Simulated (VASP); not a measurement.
The system is HfS3.

```
Hf S
1.0
     5.13401    0.00000    0.00000
     0.00000    3.59888    0.00000
    -1.20588    0.00000    9.08945
Hf S
2 6
Cartesian
  0.6807 2.6992 5.9205
  3.2474 0.8997 3.1690
  4.2811 2.6992 1.6196
  -0.3530 0.8997 7.4699
  0.6800 0.8997 4.0730
  3.2481 2.6992 5.0165
  1.7153 0.8997 7.4711
  2.2129 2.6992 1.6184
```

The cell is a database's computed one.

* Program: VASP 6.6.1
* Task: relaxation of cell and atoms
* Functional: PBE
* Dispersion: D3(BJ)
* Potentials or basis: VASP PAW PBE potentials, release 64 (Hf_pv, S)
* Cutoff: 600 eV
* k mesh: 4 × 6 × 4
* Occupations: fermi-dirac, width 0.02 eV
* Spin: no spin polarisation

At the start: pressure -1.2 GPa; volume 20.99 Å³/atom.

**Question.** How do energy, volume and symmetry change on relaxing?

**Answer.** Over 33 steps the energy falls by 6.9 meV/atom and the volume is 19.91 Å³/atom (-5.2 %); space group P2_1/m (No. 11, to 0.05 Å).

Step by step:
```tsv
step	energy change (eV)	largest force (eV/Å)	pressure (GPa)	volume (Å³)
1	0.0000	0.2876	-1.25	167.94
2	-0.0241	0.2284	0.32	164.00
3	-0.0241	0.2256	0.28	164.10
4	-0.0340	0.1154	-0.17	163.54
5	-0.0341	0.1257	-0.23	163.47
6	-0.0359	0.1307	0.24	162.60
7	-0.0361	0.0990	0.12	162.81
8	-0.0390	0.0986	0.06	162.57
9	-0.0446	0.1523	-0.13	161.82
10	-0.0404	0.4548	-0.45	160.33
11	-0.0455	0.2380	-0.22	161.39
12	-0.0477	0.2065	-0.17	161.05
13	-0.0521	0.1120	-0.02	160.04
14	-0.0499	0.1637	0.35	158.01
15	-0.0531	0.0684	0.11	159.33
16	-0.0536	0.0478	-0.01	159.46
17	-0.0538	0.0361	-0.14	159.61
18	-0.0542	0.0208	-0.03	159.45
19	-0.0543	0.0280	0.06	159.33
20	-0.0545	0.0206	0.00	159.34
21	-0.0545	0.0217	0.00	159.34
22	-0.0546	0.0133	0.00	159.34
23	-0.0547	0.0166	0.01	159.34
24	-0.0547	0.0080	-0.02	159.37
25	-0.0547	0.0097	-0.04	159.39
26	-0.0548	0.0123	-0.01	159.35
27	-0.0548	0.0137	0.00	159.33
28	-0.0548	0.0164	0.03	159.30
29	-0.0548	0.0141	0.02	159.30
30	-0.0548	0.0093	0.00	159.29
31	-0.0548	0.0115	0.00	159.29
32	-0.0549	0.0056	0.00	159.29
33	-0.0549	0.0046	0.01	159.29
```

Final structure:
```yaml
crystal:
  lattice:
    - [5.05886, 0.00000, 0.01619]
    - [0.00000, 3.57322, 0.00000]
    - [-1.15965, 0.00000, 8.80837]
  atoms:
    - { symbol: Hf, position: [0.28475, 0.75000, 0.65600] }
    - { symbol: Hf, position: [0.71525, 0.25000, 0.34400] }
    - { symbol: S, position: [0.87829, 0.75000, 0.16644] }
    - { symbol: S, position: [0.12171, 0.25000, 0.83356] }
    - { symbol: S, position: [0.23744, 0.25000, 0.44511] }
    - { symbol: S, position: [0.76256, 0.75000, 0.55489] }
    - { symbol: S, position: [0.53283, 0.25000, 0.82958] }
    - { symbol: S, position: [0.46717, 0.75000, 0.17042] }
```

The PBE+D3(BJ) cell relaxation behind this (8 atoms in its input) took 39 min on one MPI rank of Intel Xeon 6975P-C (Granite Rapids). Command: `mpirun -np 1 vasp_std > vasp.out`. The host was shared, so the time is rough.
